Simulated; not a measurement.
A plane-wave DFT run (scalar-relativistic PAW potentials unless the input names others): input and command.

```yaml
crystal:
  lattice:
    - [0.0, 2.8753672615, 2.8753672615]
    - [2.8753672615, 0.0, 2.8753672615]
    - [2.8753672615, 2.8753672615, 0.0]
  atoms:
    - { symbol: Bi, position: [0.0, 0.0, 0.0] }
    - { symbol: F, position: [0.5, 0.5, 0.5] }
    - { symbol: F, position: [0.1983570582, 0.3016429418, 0.25] }
    - { symbol: F, position: [0.75, 0.75, 0.75] }
basis:
  ecutwfc: 420
kpoints:
  mp_grid: { grid: [8, 8, 8] }
hamiltonian:
  xc: rpbe
  dispersion: d3bj
scf:
  occupations: { method: gaussian, width: 0.05 }
output:
  forces: true
  eigenvalues: true
  stress: true
```

```bash
dft run input.yaml --threads 1 --pin off --max-ram 2560MiB --backend cpu --events-out ev --progress --plain --runs-dir out
```

Abridged log:
```
Basis set: ecut = 420 eV, 941 PW (Γ), exchange–correlation on 60×60×60 points (8 copies of the dense FFT grid, shifted against one another)
Bands: 22, of which v1, the nominal top of the filled ones, is band 18 counted from 1 (17 counted from 0)
Symmetry: 2 space group operations
k-points: 150 of 512 (time reversal used)
SCF iter   1: F=—  HF=-14846.191153 eV  |F-HF|=—  |Δ(HF+E_count)|=         —  Δρ=6.79e-3  dr2=1.85e-2  ethr=1.77e-3  ⟨swp⟩=5.9  Hψ=15690  notcnv=0
SCF iter   2: F=—  HF=-14846.187704 eV  |F-HF|=—  |Δ(HF+E_count)|=   3.45e-3  Δρ=2.13e-3  dr2=1.69e-3  ethr=5.13e-5  ⟨swp⟩=2.9  Hψ=7575  notcnv=0
SCF iter   3: F=—  HF=-14846.187801 eV  |F-HF|=—  |Δ(HF+E_count)|=   9.67e-5  Δρ=6.81e-4  dr2=1.42e-4  ethr=4.71e-6  ⟨swp⟩=1.7  Hψ=4341  notcnv=0
SCF iter   4: F=—  HF=-14846.187827 eV  |F-HF|=—  |Δ(HF+E_count)|=   2.57e-5  Δρ=5.66e-5  dr2=1.01e-6  ethr=3.93e-7  ⟨swp⟩=2.3  Hψ=5166  notcnv=0
SCF iter   5: F=—  HF=-14846.187889 eV  |F-HF|=—  |Δ(HF+E_count)|=   6.25e-5  Δρ=1.94e-5  dr2=5.02e-8  ethr=2.80e-9  ⟨swp⟩=2.0  Hψ=6000  notcnv=0
SCF iter   6: F=-14846.187889 eV  HF=-14846.187889 eV  |F-HF|=7.06e-9  |Δ(HF+E_count)|=   1.78e-7  Δρ=5.38e-6  dr2=1.26e-8  ethr=1.40e-10  ⟨swp⟩=3.9  Hψ=16263  notcnv=0
SCF 1 converged in 6 iterations: F = -14846.187889 eV  dr2 = 1.26e-8
SCF converged after 6 iterations
Free energy (F): -14846.187889 eV
Harris-Foulkes:  -14846.187889 eV  (|F-HF|=7.06e-9)
Internal energy: -14846.187889 eV  (E = F + TS)
E sigma→0 (E₀):  -14846.187889 eV
Fermi energy:    10.927109 eV
  E_disp       = -2.932916  (pairwise vdW)
--- Forces (eV/Å), atoms counted from 1 ---
  atom   1  Bi     0.10500029    -0.10500029     0.10361164
  atom   2  F      0.50349069    -0.50349069    -0.17791096
  atom   3  F     -0.91725473     0.91725473     0.03004498
  atom   4  F      0.30862874    -0.30862874     0.04443127
--- Stress (GPa, compression-positive) ---
       -6.216267      -0.862213      -1.490946
       -0.862213      -6.216267       1.490946
       -1.490945       1.490945      -5.936548
  P = ⅓ Tr σ = -6.1230 GPa (-61.230 kbar)
```

Apart from outputs and empty bands, the input differs from a reference run on usual settings in hamiltonian.xc: "pbe" → "rpbe". The reference, at the same geometry (not necessarily relaxed), gave pressure 1.33 GPa, largest force 1.214 eV/Å, gap on the mesh 4.05 eV. This run converged in 6 SCF iterations (reference: 6) with a total energy on another zero, pressure -6.12 GPa, largest force 1.298 eV/Å, gap on the mesh 4.12 eV.

The run took 12 s on 1 thread of Arm Neoverse V2, with other jobs on the host, peak memory 0.42 GiB.